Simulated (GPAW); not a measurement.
# TePtSe (P3m1) in GPAW: further runs

Aim: see how the results for TePtSe move with the level of theory and the settings. Levels: LDA, PBEsol. Tasks: single point.

All numbers are computed with GPAW 26.7.0; they aren't measurements. Logs are shortened: lines on timing, memory, paths and dates and some standing lists are left out, and cuts for length are marked. The log counts tension as positive stress, the text compression.

### Step 1. The crystal as given

Symmetry: P3m1, No. 156, trigonal system. Conventional cell: a = 3.908 Å, b = 3.908 Å, c = 5.342 Å, α = 90.00°, β = 90.00°, γ = 120.00°. Pt (site symmetry 3m) has 3 Se at 2.59 Å and 3 Te at 2.65 Å as nearest neighbours. Te (site symmetry 3m) is surrounded by 3 Pt at 2.65 Å. Se (site symmetry 3m) has 3 Pt at 2.59 Å as nearest neighbours.

The cell comes from a database or a generator and needn't be the stable form of this composition.

### Step 2. Single point, LDA

run.py reads:

```python
from ase import Atoms
from ase.dft.bandgap import bandgap
from ase.io import write
from ase.units import GPa
from gpaw import GPAW, PW

atoms = Atoms(['Pt', 'Te', 'Se'],
              cell=[[3.9076674072, 0.0, 0.0],
                    [-1.9538337036, 3.3841392442, 0.0],
                    [0.0, 0.0, 5.34241448]],
              scaled_positions=[[0.3333333333, 0.6666666667, 0.99248566],
                                [0.0, 0.0, 0.25261467],
                                [0.6666666667, 0.3333333333, 0.75489867]],
              pbc=True)

calc = GPAW(mode=PW(450),
            xc='LDA',
            kpts={'size': (6, 6, 4), 'gamma': True},
            occupations={'name': 'fermi-dirac', 'width': 0.05},
            nbands=26,
            maxiter=120,
            txt='gpaw.txt')
atoms.calc = calc
energy = atoms.get_potential_energy()
forces = atoms.get_forces()
stress = atoms.get_stress()
calc.write('gs.gpw')
write('result.traj', atoms)
print(f'Energy: {energy:.6f} eV')
print('Forces (eV/A):')
print(forces.round(4))
print('Stress (GPa):', (stress / GPa).round(3))
print('Fermi level:', round(calc.get_fermi_level(), 4), 'eV')
print(f'Gap: {bandgap(calc)[0]:.4f} eV, direct: {bandgap(calc, direct=True)[0]:.4f} eV')
```

Potentials or basis: the program's PAW data sets (release 1.2.1) made for this functional, pw.

Started as:

```bash
$ OMP_NUM_THREADS=1 python run.py
```

gpaw.txt:

```text
__  _  _
 | _ |_)|_||  |
 |__||  | ||/\| - 26.7.0

Input parameters:
  mode=PW(ecut=450.00000000000006),
  kpts=MonkhorstPack(size=(6, 6, 4), gamma=True),
  maxiter=120,
  nbands=26,
  occupations=Occupations(name='fermi-dirac', width=0.05),
  xc=XC(name='LDA')

Diagonalizing LCAO Hamiltonian
Converting LCAO to pw mode

         Pt

             Se

       Te

Atoms  # Å, Bohr magnetons
|   | symbol |         x |        y |        z |    initial magnetic moments |
|---|--------|-----------|----------|----------|-----------------------------|
| 0 |     Pt | -0.000000 | 2.256093 | 5.302270 | ( 0.0000,  0.0000,  0.0000) |
| 1 |     Te |  0.000000 | 0.000000 | 1.349572 | ( 0.0000,  0.0000,  0.0000) |
| 2 |     Se |  1.953834 | 1.128046 | 4.032982 | ( 0.0000,  0.0000,  0.0000) |

Unit cell  # Å
| periodic |         x |        y |        z |  lengths |     angles |
|----------|-----------|----------|----------|----------|------------|
|      yes |  3.907667 | 0.000000 | 0.000000 | 3.907667 |  90.000000 |
|      yes | -1.953834 | 3.384139 | 0.000000 | 3.907667 |  90.000000 |
|      yes |  0.000000 | 0.000000 | 5.342414 | 5.342414 | 120.000000 |

Number of symmetries: 6
Symmetry operations  # r_c * U_cc + t_c -> r_c
|   | kind |            matrix            |
|---|------|------------------------------|
| 0 |  σ   |  1, 1, 0,  0,-1, 0,  0, 0, 1 |
| 1 |  E   |  1, 0, 0,  0, 1, 0,  0, 0, 1 |
| 2 |  C3  |  0, 1, 0, -1,-1, 0,  0, 0, 1 |
| 3 |  σ   |  0,-1, 0, -1, 0, 0,  0, 0, 1 |
| 4 |  σ   | -1, 0, 0,  1, 1, 0,  0, 0, 1 |
| 5 |  C3  | -1,-1, 0,  1, 0, 0,  0, 0, 1 |

BZ-sampling:
  Number of BZ points: 144
  Number of IBZ points: 24

  Monkhorst-Pack size: [6, 6, 4]
  Monkhorst-Pack shift: [0.08333333333333333, 0.08333333333333333, 0.125]

K-points  # in reciprocal-cell coordinates
|     |                                coordinates |     weight |
|-----|--------------------------------------------|------------|
|   0 | (  0.00000000,   0.00000000,   0.00000000) | 0.00694444 |
|   1 | (  0.00000000,   0.00000000,   0.25000000) | 0.01388889 |
|   2 | (  0.00000000,   0.00000000,   0.50000000) | 0.00694444 |
|   3 | (  0.16666667,   0.00000000,  -0.25000000) | 0.04166667 |
|   4 | (  0.16666667,   0.00000000,   0.00000000) | 0.04166667 |
|   5 | (  0.16666667,   0.00000000,   0.25000000) | 0.04166667 |
|   6 | (  0.16666667,   0.00000000,   0.50000000) | 0.04166667 |
|   7 | (  0.33333333,  -0.16666667,   0.00000000) | 0.04166667 |
|   8 | (  0.33333333,  -0.16666667,   0.25000000) | 0.08333333 |
|   9 | (  0.33333333,  -0.16666667,   0.50000000) | 0.04166667 |
| ... |                                            |            |
|  23 | (  0.50000000,   0.50000000,   0.50000000) | 0.02083333 |

Plane wave coefficients: 1548
Cutoff: 450.00000000000006 eV

Spin-components: 1 (collinear spins)
Bands:           26
Projectors:      16
Spin-degeneracy: 2
Datatype:        complex128

Parallelization:
  kpt:    1
  domain: 1
  band:   1

Density:
  Valence electrons: 28.0
  Components: 1
  Grid points: [20 20 27]
  Charge: 0.0  # |e|

Potential:
  Grid points: [20 20 27]

species:
  Pt:
    name:    Platinum
    Z:       78.0
    valence: 16
    core:    62
    charge:  0.0  # [|e|]
    compensation charges:
      type: gauss
      rc: 0.41  # [Å]
      lmax: 2
    cutoffs:
      filter: 2.26  # [Å]
      core: 2.26  # [Å]
    projectors
    | kind |    occ | energy [eV] | rcut [Å] |
    |------|--------|-------------|----------|
    |   6s |  1.000 |      -5.930 |    1.307 |
    |   5p |  6.000 |     -56.318 |    1.371 |
    |   6p |  0.000 |      -0.962 |    1.371 |
    |   5d |  9.000 |      -6.387 |    1.307 |
    |    s |        |      21.281 |    1.307 |
    |    d |        |      20.825 |    1.307 |

    Using partial waves for Pt as LCAO basis

  Te:
    name:    Tellurium
    Z:       52.0
    valence: 6
    core:    46
    charge:  0.0  # [|e|]
    compensation charges:
      type: gauss
      rc: 0.36  # [Å]
      lmax: 2
    cutoffs:
      filter: 2.09  # [Å]
      core: 3.17  # [Å]
    projectors
    | kind |    occ | energy [eV] | rcut [Å] |
    |------|--------|-------------|----------|
    |   5s |  2.000 |     -15.337 |    1.180 |
    |   5p |  4.000 |      -6.113 |    1.196 |
    |    s |        |      11.875 |    1.180 |
    |    p |        |      21.098 |    1.196 |
    |    d |        |       0.000 |    1.238 |

    Using partial waves for Te as LCAO basis

  Se:
    name:    Selenium
    Z:       34.0
    valence: 6
    core:    28
    charge:  0.0  # [|e|]
    compensation charges:
      type: gauss
      rc: 0.27  # [Å]
      lmax: 2
    cutoffs:
      filter: 1.77  # [Å]
      core: 2.67  # [Å]
    projectors
    | kind |    occ | energy [eV] | rcut [Å] |
    |------|--------|-------------|----------|
    |   4s |  2.000 |     -17.472 |    0.847 |
    |   4p |  4.000 |      -6.656 |    1.005 |
    |    s |        |       9.739 |    0.847 |
    |    p |        |      20.555 |    1.005 |
    |    d |        |       0.000 |    0.847 |

    Using partial waves for Se as LCAO basis

Reference energy: -750751.418653  # eV

eigensolver:
  PPCG
  Converge bands: occupied
  niter=2

density mixing:
  MSR1-Mixer
  Pratt-step length: 0.05
  Maximum mixing coefficient: 0.75
  Old densities: 10
  SVD Regularization: 0.005
  Good broyden scale: 1.0
  Trust region scale: 1.0
  Backstep threshold: 4.0
  History deletion threshold: 6.0
  Fourier metric: weight=20.0, sigma=0.015

occupation numbers:
  Fermi-Dirac:
    width: 0.0500  # eV

poisson solver:
  ecut: 3600.0000000000005  # eV

xc functional:
  name: None

convergence criteria:
- Maximum [total energy] change in last 3 cyles: 0.0005 eV / valence electron
- Maximum integral of absolute [dens]ity change: 0.0001 electrons / valence electron
- Maximum integral of absolute [eigenst]ate change: 4e-08 eV^2 / valence electron
maximum number of iterations: 120

SCF iterations
|iter     | |      energy | eigst |  dens |
|---------|-|-------------|-------|-------|
|iter:   1| |  -17.854196 | +0.13 |       |
|iter:   2| |  -17.607839 | -1.96 | -1.13 |
|iter:   3| |  -17.138093 | -2.05 | -1.19 |
|iter:   4| |  -17.084287 | -3.17 | -1.57 |
|iter:   5| |  -17.070921 | -3.71 | -1.93 |
|iter:   6| |  -17.069867 | -4.37 | -2.48 |
|iter:   7| |  -17.069614c| -5.08 | -2.81 |
|iter:   8| |  -17.069605c| -5.87 | -3.31 |
|iter:   9| |  -17.069607c| -6.99 | -3.95 |
|iter:  10| |  -17.069607c| -7.74c| -4.75c|

Converged in 10 steps
Energy contributions relative to reference atoms: (reference = -750751.418653)

Energy contributions:
  Kinetic:          -1.875842
  Coulomb:          -0.516915
  Zero:             -0.544405
  External:          0.000000
  Xc:              -14.128963
  Entropy:          -0.006965
  Spinorbit:         0.000000
  ----------------------------
  Free energy:     -17.073089
  Extrapolated:    -17.069607

dipole moment: (-8.533206, -14.427649, 17.234412)  # |e|*Ang

Fermi level: 7.476
Eigenvalues  # (at kpt = [0.000, 0.000, 0.000])
| band index |      eig [eV] | occ [0-2] |
|------------|---------------|-----------|
|          0 |       -46.073 |     2.000 |
|        ... |               |           |
|          5 |         0.877 |     2.000 |
|          6 |         1.678 |     2.000 |
|          7 |         1.678 |     2.000 |
|          8 |         3.753 |     2.000 |
|          9 |         3.753 |     2.000 |
|         10 |         4.925 |     2.000 |
[... 8 lines left out ...]
|         19 |        14.082 |     0.000 |
|         20 |        17.244 |     0.000 |
|        ... |               |           |
|         25 |        18.850 |     0.000 |

No gap
No difference between direct/indirect transitions

Forces  # eV/Ang
|        x |        y |        z |
|----------|----------|----------|
| -0.00000 |  0.00000 |  0.04657 |  # Pt   0
| -0.00000 | -0.00000 | -0.23719 |  # Te   1
| -0.00000 |  0.00000 |  0.19048 |  # Se   2

Stress tensor  # eV/Ang^3
|         x |         y |         z |
|-----------|-----------|-----------|
|  0.032457 | -0.000000 |  0.000000 |
| -0.000000 |  0.032457 | -0.000000 |
|  0.000000 | -0.000000 |  0.036064 |

# Writing to gs.gpw (mode='')
```

Wall time 14 s (1 thread of Arm Neoverse V2, shared host); peak memory 0.16 GiB.

What came out:

| Property | Result |
| --- | --- |
| Free energy | -17.0731 eV |
| Pressure | -5.4 GPa |
| Largest force | 0.237 eV/Å |
| Band gap on the k mesh | none (metal or under the smearing width) |

Forces in eV/Å, atoms in the order of the input:
```
Pt   0.000  0.000  0.047
Te   0.000  0.000 -0.237
Se   0.000  0.000  0.190
```

Stress tensor (GPa, compression positive):
```
-5.20  0.00  0.00
 0.00 -5.20  0.00
 0.00  0.00 -5.78
```

Caveat: the cutoff is short for stress and forces, so pressures can be off by a GPa or more. Spin-orbit coupling is left out, which matters for the levels of Pt, Te.

### Step 3. Single point, PBEsol

Edit run.py of step 2 so:

```diff
@@ -4,3 +4,5 @@
 from ase.units import GPa
-from gpaw import GPAW, PW
+from gpaw import GPAW, PW, setup_paths
+
+setup_paths.insert(0, '.')
 
@@ -16,3 +18,3 @@
 calc = GPAW(mode=PW(450),
-            xc='LDA',
+            xc='PBEsol',
             kpts={'size': (6, 6, 4), 'gamma': True},
```

Potentials or basis: PAW data sets generated in the run's folder for this functional, pw.

Started as:

```bash
$ gpaw-setup -f PBEsol Pt Se Te
$ OMP_NUM_THREADS=1 python run.py
```

Wall time 19 s (1 thread of Arm Neoverse V2, shared host); peak memory 0.16 GiB.

It converged, with:

```
Free energy            : -15.8725 eV
Pressure               : -3.1 GPa
Largest force          : 0.049 eV/Å
Band gap on the k mesh : none (metal or under the smearing width)
```

Forces in eV/Å, atoms in the order of the input:
```
Pt   0.000  0.000 -0.005
Te   0.000  0.000 -0.044
Se   0.000  0.000  0.049
```

Stress tensor (GPa, compression positive):
```
-2.73  0.00  0.00
 0.00 -2.73  0.00
 0.00  0.00 -3.72
```

Levels at points of the mesh, in eV from the Fermi level:
| k point | band 12 | band 13 | band 14 | band 15 | band 16 | band 17 |
| --- | --- | --- | --- | --- | --- | --- |
| (0.00, 0.00, 0.00) | -0.75 | -0.75 | 0.70 | 1.42 | 1.42 | 2.99 |
| (0.00, 0.00, 0.50) | -1.59 | -1.15 | -1.15 | 2.19 | 2.19 | 4.36 |
| (0.50, 0.50, 0.00) | -3.23 | -3.16 | -2.84 | 0.40 | 2.20 | 4.05 |
| (0.50, 0.50, 0.50) | -3.13 | -2.53 | -1.14 | 0.85 | 1.30 | 3.87 |

Caveat: the cutoff is short for stress and forces, so pressures can be off by a GPa or more. Spin-orbit coupling is left out, which matters for the levels of Pt, Te.
